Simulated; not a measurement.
## Turned bonded groups in NaC2N3

Theory: DFT PBE+D3(BJ), scalar-relativistic, plane waves, PAW.

Plane waves to 420 eV, a k mesh through Γ of 2×6×4 on the computed 24-atom cell and Gaussian smearing (0.02 eV); no spin polarisation for the host; each changed cell takes a mesh and smearing chosen by its own gap and starts from the host's moments or customary ones, or runs without spin. Cells and atoms are relaxed to the nearest stationary point that keeps the symmetry of their start (forces under 0.02 to 0.04 eV/Å, stress under 0.1 to 0.2 GPa); energies are at zero smearing, without zero-point or thermal terms.

First relaxed cell:

```yaml
crystal:
  lattice:
    - [15.14132, 0.00000, 0.00000]
    - [0.00000, 3.54009, 0.00000]
    - [0.00000, 0.00000, 6.40998]
  atoms:
    - { symbol: Na, position: [0.08756, 0.25000, 0.63659] }
    - { symbol: Na, position: [0.91244, 0.75000, 0.36341] }
    - { symbol: Na, position: [0.41244, 0.75000, 0.13659] }
    - { symbol: Na, position: [0.58756, 0.25000, 0.86341] }
    - { symbol: C, position: [0.08255, 0.25000, 0.15480] }
    - { symbol: C, position: [0.91745, 0.75000, 0.84520] }
    - { symbol: C, position: [0.41745, 0.75000, 0.65480] }
    - { symbol: C, position: [0.58255, 0.25000, 0.34520] }
    - { symbol: C, position: [0.22751, 0.25000, 0.04467] }
    - { symbol: C, position: [0.77249, 0.75000, 0.95533] }
    - { symbol: C, position: [0.27249, 0.75000, 0.54467] }
    - { symbol: C, position: [0.72751, 0.25000, 0.45533] }
    - { symbol: N, position: [0.02161, 0.25000, 0.26967] }
    - { symbol: N, position: [0.97839, 0.75000, 0.73033] }
    - { symbol: N, position: [0.47839, 0.75000, 0.76967] }
    - { symbol: N, position: [0.52161, 0.25000, 0.23033] }
    - { symbol: N, position: [0.14281, 0.25000, 0.01180] }
    - { symbol: N, position: [0.85719, 0.75000, 0.98820] }
    - { symbol: N, position: [0.35719, 0.75000, 0.51180] }
    - { symbol: N, position: [0.64281, 0.25000, 0.48820] }
    - { symbol: N, position: [0.30519, 0.25000, 0.05288] }
    - { symbol: N, position: [0.69481, 0.75000, 0.94712] }
    - { symbol: N, position: [0.19481, 0.75000, 0.55288] }
    - { symbol: N, position: [0.80519, 0.25000, 0.44712] }
```

After turning one bonded group (molecular ion or hydroxyl) at random and relaxing again (A):

```yaml
crystal:
  lattice:
    - [15.11378, -0.05697, -0.00013]
    - [-0.01332, 3.53201, 0.00169]
    - [-0.00006, 0.00306, 6.41632]
  atoms:
    - { symbol: Na, position: [0.08801, 0.30744, 0.63622] }
    - { symbol: Na, position: [0.91239, 0.80092, 0.36280] }
    - { symbol: Na, position: [0.41198, 0.69084, 0.13723] }
    - { symbol: Na, position: [0.58756, 0.20049, 0.86375] }
    - { symbol: C, position: [0.22742, 0.22801, 0.04442] }
    - { symbol: C, position: [0.91737, 0.79117, 0.84475] }
    - { symbol: C, position: [0.41686, 0.70841, 0.65531] }
    - { symbol: C, position: [0.58268, 0.20874, 0.34574] }
    - { symbol: C, position: [0.08309, 0.29191, 0.15439] }
    - { symbol: C, position: [0.77260, 0.73835, 0.95524] }
    - { symbol: C, position: [0.27256, 0.77048, 0.54457] }
    - { symbol: C, position: [0.72745, 0.26324, 0.45559] }
    - { symbol: N, position: [0.30440, 0.18170, 0.05276] }
    - { symbol: N, position: [0.97843, 0.80307, 0.73011] }
    - { symbol: N, position: [0.47786, 0.69583, 0.76997] }
    - { symbol: N, position: [0.52163, 0.19507, 0.23115] }
    - { symbol: N, position: [0.14363, 0.28370, 0.01206] }
    - { symbol: N, position: [0.85692, 0.78392, 0.98733] }
    - { symbol: N, position: [0.35639, 0.71494, 0.51280] }
    - { symbol: N, position: [0.64315, 0.21834, 0.48826] }
    - { symbol: N, position: [0.02203, 0.30572, 0.26881] }
    - { symbol: N, position: [0.69522, 0.70032, 0.94735] }
    - { symbol: N, position: [0.19556, 0.81646, 0.55233] }
    - { symbol: N, position: [0.80482, 0.30094, 0.44705] }
```

The table gives the energy and gap of these cells against the first.

| cell | ΔE (meV/atom) | space group | gap on mesh (eV) |
| --- | --- | --- | --- |
| first | 0.0 | Pnma | 4.46 |
| A | -0.1 | P2_1 | 4.50 |

Cost: 2 runs of about 34 core-minutes in all, on Arm Neoverse V1 (shared hosts).